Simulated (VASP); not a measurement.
# WN2 (R-3m) in VASP: further runs

The runs below take WN2 through single point, with LDA.

Everything below comes from runs of VASP 6.6.1. Logs are shortened: lines on timing, memory, paths and dates and some standing lists are left out, and cuts for length are marked.

## 1. The structure

It takes space group R-3m (No. 166, trigonal). The conventional cell has a = 2.890 Å, b = 2.890 Å, c = 16.400 Å, α = 90.00°, β = 90.00°, γ = 120.00°. W (site symmetry -3m) has 6 W at 2.89 Å and 8 N at 2.90 to 3.06 Å as nearest neighbours. N (site symmetry 3m) is surrounded by 3 N at 1.70 Å.

## 2. Single point, LDA, spin-orbit coupling, no magnetisation

The input, INCAR:

```
SYSTEM = WN2
PREC = Accurate
ENCUT = 400
EDIFF = 1E-7
ISMEAR = 0
SIGMA = 0.02
LREAL = .False.
LASPH = .True.
NELM = 100
ALGO = Normal
ISIF = 2
LWAVE = .False.
LCHARG = .False.
LNONCOLLINEAR = .True.
MAGMOM = 0 0 0 0 0 0 0 0 0
LORBIT = 11
LSORBIT = .True.
GGA_COMPAT = .False.
LMAXMIX = 4
NBANDS = 40
```

The input, KPOINTS:

```
Automatic mesh
0
Gamma
  4 4 4
  0 0 0
```

The input, POSCAR:

```
WN2
1.0
    1.4450000000      0.8342711390      5.4666666667
   -1.4450000000      0.8342711390      5.4666666667
    0.0000000000     -1.6685422780      5.4666666667
W N
1 2
Direct
    0.0000000000      0.0000000000      0.0000000000
    0.8230000000      0.8230000000      0.8230000000
    0.1770000000      0.1770000000      0.1770000000
```

Potentials or basis: VASP PAW LDA potentials, release 64 (W_sv, N).

Launch:

```
$ cat potpaw_LDA.64/W_sv/POTCAR potpaw_LDA.64/N/POTCAR > POTCAR
$ mpirun -np 1 vasp_ncl > vasp.out
```

OUTCAR:

```text
SYSTEM = WN2
   PREC = Accurate
   ENCUT = 400
   EDIFF = 1E-7
   ISMEAR = 0
   LREAL = .False.
   LASPH = .True.
   NELM = 100
   ISIF = 2
   LNONCOLLINEAR = .True.
   LORBIT = 11
   LSORBIT = .True.

 Found     13 irreducible k-points:

 Following reciprocal coordinates:
            Coordinates               Weight
  0.000000  0.000000  0.000000      1.000000
  0.250000 -0.000000 -0.000000      6.000000
  0.500000 -0.000000 -0.000000      3.000000
  0.250000  0.250000  0.000000      6.000000
  0.500000  0.250000 -0.000000     12.000000
 -0.250000  0.250000  0.000000      6.000000
   k-points           NKPTS =     13   k-points in BZ     NKDIM =     13   number of bands    NBANDS=     40
   number of dos      NEDOS =    301   number of ions     NIONS =      3
   total plane-waves  NPLWV =  64000
   dimension x,y,z NGX =    40 NGY =   40 NGZ =   40
   dimension x,y,z NGXF=    80 NGYF=   80 NGZF=   80
   ions per type =               1   2
   NGX,Y,Z   is equivalent  to a cutoff of  11.63, 11.63, 11.63 a.u.
   NGXF,Y,Z  is equivalent  to a cutoff of  23.27, 23.27, 23.27 a.u.
 SYSTEM =  WN2
   PREC   = accura    normal or accurate (medium, high low for compatibility)
   ISTART =      0    job   : 0-new  1-cont  2-samecut
   ICHARG =      2    charge: 1-file 2-atom 10-const
   ISPIN  =      1    spin polarized calculation?
   LNONCOLLINEAR =      T non collinear calculations
   LSORBIT =      T    spin-orbit coupling
   LASPH  =      T    aspherical Exc in radial PAW
   ENCUT  =  400.0 eV  29.40 Ry    5.42 a.u.   9.32  9.32  9.32*2*pi/ulx,y,z
   NELM   =    100;   NELMIN=  2; NELMDL= -5     # of ELM steps
   EDIFF  = 0.1E-06   stopping-criterion for ELM
   LREAL  =      F    real-space projection
   EDIFFG = 0.1E-05   stopping-criterion for IOM
   NSW    =      0    number of steps for IOM
   IBRION =     -1    ionic relax: 0-MD 1-quasi-New 2-CG
   NFREE  =      0    steps in history (QN), initial steepest desc. (CG)
   ISIF   =      2    stress and relaxation
   ISYM   =      2    0-nonsym 1-usesym 2-fastsym
   POTIM  = 0.5000    time-step for ionic-motion
   TEBEG  =    0.0;   TEEND  =   0.0 temperature during run
   PSTRESS=    0.0 pullay stress
   NELECT =      24.0000    total number of electrons
   NUPDOWN=      -1.0000    fix difference up-down
   EMIN   =  10.00;   EMAX   =-10.00  energy-range for DOS
   EFERMI =   0.00;   METHOD = LEGACY
   ISMEAR =     0;   SIGMA  =   0.02  broadening in eV -4-tet -1-fermi 0-gaus
   EFERMI_NEDOS =   21; number of points for ismear=-14 and -15
   IALGO  =     38    algorithm
   IMIX   =      4    mixing-type and parameters
     AMIX     =   0.40;   BMIX     =  1.00
     AMIX_MAG =   1.60;   BMIX_MAG =  1.00
  volume/ion in A,a.u.               =      13.18        88.95
  Fermi-wavevector in a.u.,A,eV,Ry     =   1.386103  2.619355 26.140635  1.921282
[... 285 lines left out ...]
  external PRESSURE =    -324.2262140 kB  Pullay stress =       0.0000000 kB

 VOLUME and BASIS-vectors are now :
 -----------------------------------------------------------------------------
  energy-cutoff  :      400.00
  volume of cell :       39.54
      direct lattice vectors                 reciprocal lattice vectors
     1.445000000  0.834271139  5.466666667     0.346020761  0.199775180  0.060975610
    -1.445000000  0.834271139  5.466666667    -0.346020761  0.199775180  0.060975610
     0.000000000 -1.668542278  5.466666667     0.000000000 -0.399550359  0.060975610

 POSITION                                       TOTAL-FORCE (eV/Angst)
 -----------------------------------------------------------------------------------
      0.00000      0.00000      0.00000         0.000000      0.000000      0.000000
      0.00000      0.00000     13.49720         0.000000     -0.000000     -0.331905
      0.00000      0.00000      2.90280         0.000000      0.000000      0.331905
 -----------------------------------------------------------------------------------
    total drift:                               -0.000000     -0.000000      0.000000

  FREE ENERGIE OF THE ION-ELECTRON SYSTEM (eV)
  ---------------------------------------------------
  free  energy   TOTEN  =       -25.0173337292 eV

  energy  without entropy=      -25.0166665128  energy(sigma->0) =      -25.01700012

 Spin-Orbit-Coupling matrix elements

 Ion:    1  E_soc:     -1.8480214
 l=   1
     0.0000000    -0.2333621    -0.2364244
    -0.2333621     0.0000000    -0.2333621
    -0.2364244    -0.2333621     0.0000000
 l=   2
     0.0000000    -0.0120778     0.0000000    -0.0120778    -0.0617134
    -0.0120778     0.0000000    -0.0457704    -0.0192965    -0.0120778
     0.0000000    -0.0457704     0.0000000    -0.0457704     0.0000000
    -0.0120778    -0.0192965    -0.0457704     0.0000000    -0.0120778
    -0.0617134    -0.0120778     0.0000000    -0.0120778     0.0000000
 l=   3
     0.0000000     0.0000000     0.0000000     0.0000000     0.0000000     0.0000000     0.0000000
     0.0000000     0.0000000     0.0000000     0.0000000     0.0000000     0.0000000     0.0000000
     0.0000000     0.0000000     0.0000000     0.0000000     0.0000000     0.0000000     0.0000000
     0.0000000     0.0000000     0.0000000     0.0000000     0.0000000     0.0000000     0.0000000
[... 29 lines left out ...]
 l=   2
     0.0000000     0.0000000     0.0000000     0.0000000     0.0000000
     0.0000000     0.0000000     0.0000000     0.0000000     0.0000000
     0.0000000     0.0000000     0.0000000     0.0000000     0.0000000
     0.0000000     0.0000000     0.0000000     0.0000000     0.0000000
     0.0000000     0.0000000     0.0000000     0.0000000     0.0000000
 l=   3
     0.0000000     0.0000000     0.0000000     0.0000000     0.0000000     0.0000000     0.0000000
     0.0000000     0.0000000     0.0000000     0.0000000     0.0000000     0.0000000     0.0000000
     0.0000000     0.0000000     0.0000000     0.0000000     0.0000000     0.0000000     0.0000000
     0.0000000     0.0000000     0.0000000     0.0000000     0.0000000     0.0000000     0.0000000
     0.0000000     0.0000000     0.0000000     0.0000000     0.0000000     0.0000000     0.0000000
     0.0000000     0.0000000     0.0000000     0.0000000     0.0000000     0.0000000     0.0000000
     0.0000000     0.0000000     0.0000000     0.0000000     0.0000000     0.0000000     0.0000000

 total charge

# of ion       s       p       d       tot
------------------------------------------
    1        2.377   6.167   3.162  11.706
    2        1.374   2.006   0.000   3.381
    3        1.374   2.006   0.000   3.381
--------------------------------------------------
tot          5.126  10.180   3.162  18.468

 magnetization (x)

# of ion       s       p       d       tot
------------------------------------------
    1        0.000   0.000   0.000   0.000
    2       -0.000   0.000   0.000  -0.000
    3       -0.000   0.000   0.000  -0.000
--------------------------------------------------
tot         -0.000   0.000   0.000  -0.000

 magnetization (y)

# of ion       s       p       d       tot
------------------------------------------
    1        0.000  -0.000   0.000   0.000
    2        0.000   0.000   0.000   0.000
    3        0.000   0.000   0.000   0.000
--------------------------------------------------
tot          0.000  -0.000   0.000   0.000

 magnetization (z)

# of ion       s       p       d       tot
------------------------------------------
    1        0.000   0.000   0.000   0.000
    2        0.000   0.000   0.000   0.000
    3        0.000   0.000   0.000   0.000
--------------------------------------------------
tot          0.000   0.000   0.000   0.000
```

OSZICAR:

```text
N       E                     dE             d eps       ncg     rms          rms(c)
DAV:   1     0.201078389957E+03    0.20108E+03   -0.10530E+04  1064   0.105E+03
DAV:   2    -0.140769356825E+02   -0.21516E+03   -0.20176E+03  1232   0.342E+02
DAV:   3    -0.263474653077E+02   -0.12271E+02   -0.11726E+02  1240   0.817E+01
DAV:   4    -0.265078443431E+02   -0.16038E+00   -0.15987E+00  1136   0.980E+00
DAV:   5    -0.265093931274E+02   -0.15488E-02   -0.15487E-02  1208   0.989E-01    0.125E+01
DAV:   6    -0.256982388402E+02    0.81115E+00   -0.17302E+00  1200   0.135E+01    0.533E+00
DAV:   7    -0.251798405685E+02    0.51840E+00   -0.10287E+00  1208   0.742E+00    0.329E+00
DAV:   8    -0.250208438294E+02    0.15900E+00   -0.25157E-01  1112   0.405E+00    0.765E-01
DAV:   9    -0.250184549259E+02    0.23889E-02   -0.10931E-02  1136   0.802E-01    0.454E-01
DAV:  10    -0.250174703457E+02    0.98458E-03   -0.74089E-04  1200   0.264E-01    0.154E-01
DAV:  11    -0.250173456572E+02    0.12469E-03   -0.15901E-04  1216   0.102E-01    0.363E-02
DAV:  12    -0.250173342295E+02    0.11428E-04   -0.19608E-05  1192   0.361E-02    0.174E-02
DAV:  13    -0.250173338119E+02    0.41764E-06   -0.32478E-06  1160   0.122E-02    0.368E-03
DAV:  14    -0.250173337292E+02    0.82699E-07   -0.19459E-07  1064   0.363E-03
   1 F= -.25017334E+02 E0= -.25017000E+02  d E =-.667216E-03  mag=    -0.0000     0.0000    -0.0000
```

Run time: 54 s. Hardware: 1 thread of Intel Xeon 6975P-C (Granite Rapids), shared host; peak memory 0.36 GiB.

The run converged, but some of its settings lie outside the range that counts as converged, so its numbers aren't taken as properties of the crystal.

What came out:

```
Free energy                                           : -25.0173 eV
Largest force                                         : 0.332 eV/Å
Valence electrons inside the program's atomic spheres : W 11.71; N 3.38
```

Caveat: the k mesh is coarse (spacing up to 0.63 Å⁻¹), so the values aren't converged; the cutoff is under 1.25 times the usual one of these potentials, so pressure, stress and relaxed cells hold a basis-set (Pulay) error; the pressure on the cell as given is tens of GPa.

## 3. Single point, LDA, spin-orbit coupling, no magnetisation

INCAR, as its differences from that of step 2:

```diff
@@ -2,3 +2,3 @@
 PREC = Accurate
-ENCUT = 400
+ENCUT = 500
 EDIFF = 1E-7
```

KPOINTS is that of step 2.

POSCAR is that of step 2.

Potentials or basis: VASP PAW LDA potentials, release 64 (W_sv, N).

Launch:

```
$ cat potpaw_LDA.64/W_sv/POTCAR potpaw_LDA.64/N/POTCAR > POTCAR
$ mpirun -np 1 vasp_ncl > vasp.out
```

OUTCAR:

```text
SYSTEM = WN2
   PREC = Accurate
   ENCUT = 500
   EDIFF = 1E-7
   ISMEAR = 0
   LREAL = .False.
   LASPH = .True.
   NELM = 100
   ISIF = 2
   LNONCOLLINEAR = .True.
   LORBIT = 11
   LSORBIT = .True.

 Found     13 irreducible k-points:

 Following reciprocal coordinates:
            Coordinates               Weight
  0.000000  0.000000  0.000000      1.000000
  0.250000 -0.000000 -0.000000      6.000000
  0.500000 -0.000000 -0.000000      3.000000
  0.250000  0.250000  0.000000      6.000000
  0.500000  0.250000 -0.000000     12.000000
 -0.250000  0.250000  0.000000      6.000000
   k-points           NKPTS =     13   k-points in BZ     NKDIM =     13   number of bands    NBANDS=     40
   number of dos      NEDOS =    301   number of ions     NIONS =      3
   total plane-waves  NPLWV =  74088
   dimension x,y,z NGX =    42 NGY =   42 NGZ =   42
   dimension x,y,z NGXF=    84 NGYF=   84 NGZF=   84
   ions per type =               1   2
   NGX,Y,Z   is equivalent  to a cutoff of  12.22, 12.22, 12.22 a.u.
   NGXF,Y,Z  is equivalent  to a cutoff of  24.43, 24.43, 24.43 a.u.
 SYSTEM =  WN2
   PREC   = accura    normal or accurate (medium, high low for compatibility)
   ISTART =      0    job   : 0-new  1-cont  2-samecut
   ICHARG =      2    charge: 1-file 2-atom 10-const
   ISPIN  =      1    spin polarized calculation?
[... 351 lines left out ...]
 l=   3
     0.0000000     0.0000000     0.0000000     0.0000000     0.0000000     0.0000000     0.0000000
     0.0000000     0.0000000     0.0000000     0.0000000     0.0000000     0.0000000     0.0000000
     0.0000000     0.0000000     0.0000000     0.0000000     0.0000000     0.0000000     0.0000000
     0.0000000     0.0000000     0.0000000     0.0000000     0.0000000     0.0000000     0.0000000
[... 29 lines left out ...]
 l=   2
     0.0000000     0.0000000     0.0000000     0.0000000     0.0000000
     0.0000000     0.0000000     0.0000000     0.0000000     0.0000000
     0.0000000     0.0000000     0.0000000     0.0000000     0.0000000
     0.0000000     0.0000000     0.0000000     0.0000000     0.0000000
     0.0000000     0.0000000     0.0000000     0.0000000     0.0000000
 l=   3
     0.0000000     0.0000000     0.0000000     0.0000000     0.0000000     0.0000000     0.0000000
     0.0000000     0.0000000     0.0000000     0.0000000     0.0000000     0.0000000     0.0000000
     0.0000000     0.0000000     0.0000000     0.0000000     0.0000000     0.0000000     0.0000000
     0.0000000     0.0000000     0.0000000     0.0000000     0.0000000     0.0000000     0.0000000
     0.0000000     0.0000000     0.0000000     0.0000000     0.0000000     0.0000000     0.0000000
     0.0000000     0.0000000     0.0000000     0.0000000     0.0000000     0.0000000     0.0000000
     0.0000000     0.0000000     0.0000000     0.0000000     0.0000000     0.0000000     0.0000000

 total charge

# of ion       s       p       d       tot
------------------------------------------
    1        2.377   6.167   3.163  11.707
    2        1.362   2.017   0.000   3.379
    3        1.362   2.017   0.000   3.379
--------------------------------------------------
tot          5.101  10.201   3.163  18.465

 magnetization (x)

# of ion       s       p       d       tot
------------------------------------------
    1        0.000   0.000  -0.000  -0.000
    2       -0.000  -0.000   0.000  -0.000
    3       -0.000  -0.000   0.000  -0.000
--------------------------------------------------
tot         -0.000  -0.000  -0.000  -0.000

 magnetization (y)

# of ion       s       p       d       tot
------------------------------------------
    1        0.000   0.000  -0.000  -0.000
    2        0.000   0.000   0.000   0.000
    3        0.000   0.000   0.000   0.000
--------------------------------------------------
tot          0.000   0.000  -0.000  -0.000

 magnetization (z)

# of ion       s       p       d       tot
------------------------------------------
    1        0.000   0.000   0.000   0.000
    2        0.000   0.000   0.000   0.000
    3        0.000   0.000   0.000   0.000
--------------------------------------------------
tot          0.000   0.000   0.000   0.000
```

OSZICAR:

```text
N       E                     dE             d eps       ncg     rms          rms(c)
DAV:   1     0.224175100585E+03    0.22418E+03   -0.11868E+04  1040   0.122E+03
DAV:   2    -0.110604155322E+02   -0.23524E+03   -0.22017E+03  1192   0.377E+02
DAV:   3    -0.262811292959E+02   -0.15221E+02   -0.14278E+02  1248   0.932E+01
DAV:   4    -0.265196939864E+02   -0.23856E+00   -0.23775E+00  1128   0.119E+01
DAV:   5    -0.265217534735E+02   -0.20595E-02   -0.20594E-02  1200   0.119E+00    0.125E+01
DAV:   6    -0.257165688986E+02    0.80518E+00   -0.17718E+00  1200   0.137E+01    0.534E+00
DAV:   7    -0.251792092617E+02    0.53736E+00   -0.10447E+00  1208   0.752E+00    0.327E+00
DAV:   8    -0.250202275912E+02    0.15898E+00   -0.25250E-01  1120   0.407E+00    0.760E-01
DAV:   9    -0.250177974544E+02    0.24301E-02   -0.11004E-02  1136   0.805E-01    0.451E-01
DAV:  10    -0.250167927847E+02    0.10047E-02   -0.74021E-04  1200   0.265E-01    0.155E-01
DAV:  11    -0.250166683404E+02    0.12444E-03   -0.15837E-04  1216   0.103E-01    0.363E-02
DAV:  12    -0.250166572940E+02    0.11046E-04   -0.19550E-05  1184   0.363E-02    0.176E-02
DAV:  13    -0.250166568406E+02    0.45342E-06   -0.33331E-06  1152   0.124E-02    0.368E-03
DAV:  14    -0.250166567583E+02    0.82253E-07   -0.20324E-07  1072   0.370E-03
   1 F= -.25016657E+02 E0= -.25016322E+02  d E =-.669757E-03  mag=    -0.0000    -0.0000    -0.0000
```

stdout:

```text
POSCAR found type information on POSCAR W N
 POSCAR found :  2 types and       3 ions
 scaLAPACK will be used
 LDA part: xc-table for (Slater(with rela. corr.)+CA(PZ))
 , standard interpolation
 POSCAR, INCAR and KPOINTS ok, starting setup
 FFT: planning ... GRIDC
 FFT: planning ... GRID_SOFT
 FFT: planning ... GRID
 WAVECAR not read
 entering main loop
```

It took 86 s on 1 thread of Intel Xeon 6975P-C (Granite Rapids), shared host; peak memory 0.39 GiB.

The run converged, but some of its settings lie outside the range that counts as converged, so its numbers aren't taken as properties of the crystal.

What came out:

* Free energy: -25.0167 eV
* Pressure: -29.0 GPa
* Largest force: 0.320 eV/Å
* Valence electrons inside the program's atomic spheres: W 11.71; N 3.38

Caveat: the k mesh is coarse (spacing up to 0.63 Å⁻¹), so the values aren't converged; the pressure on the cell as given is tens of GPa.

(Part 1 of 2 ends here.)
